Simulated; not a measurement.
NbW: the effect of functional

Crystal: NbW.

```
W Nb
1.0
     1.60657   -2.25837    0.00000
     1.60657    2.25837    0.00000
     0.00000    0.00000    4.56763
W Nb
1 1
Direct
  0.50000 0.50000 0.50000
  0.00000 0.00000 0.00000
```

The cell comes from a database or a generator and needn't be the stable form of this composition.

The cell isn't the ideal one: volume scaled by 0.98.

Alike in all runs:

```yaml
Program: an electronic-structure code
Task: single point
Potentials_or_basis: built-in PAW
k_mesh: 10 × 10 × 6
Occupations: fermi-dirac, width 0.05 eV
Spin: no spin polarisation
```

```csv
functional,cutoff,pressure (GPa)
LDA,420 eV (not typed: the program's choice for these potentials),-6.9
PBEsol,420 eV (not typed: the program's choice for these potentials),-2.1
r2SCAN,500 eV (not typed: the program's choice for these potentials),?
```

What does the run with functional r2SCAN give?

Pressure 2.8 GPa.

Caveats: the PAW data sets come from PBE, with cores solved anew for the run's functional, which leaves a small shift of forces and pressure.

Runs at the PBE level aren't shown here.

Wall time of the runs with 2 atoms in the input: PBEsol single point, 3.7 s; LDA single point, 4 s; r2SCAN single point, 5.8 s. They ran on one thread of Intel Xeon at 2.3 GHz. This isn't a like-for-like benchmark. The hosts were shared with other jobs. The program was a development build.
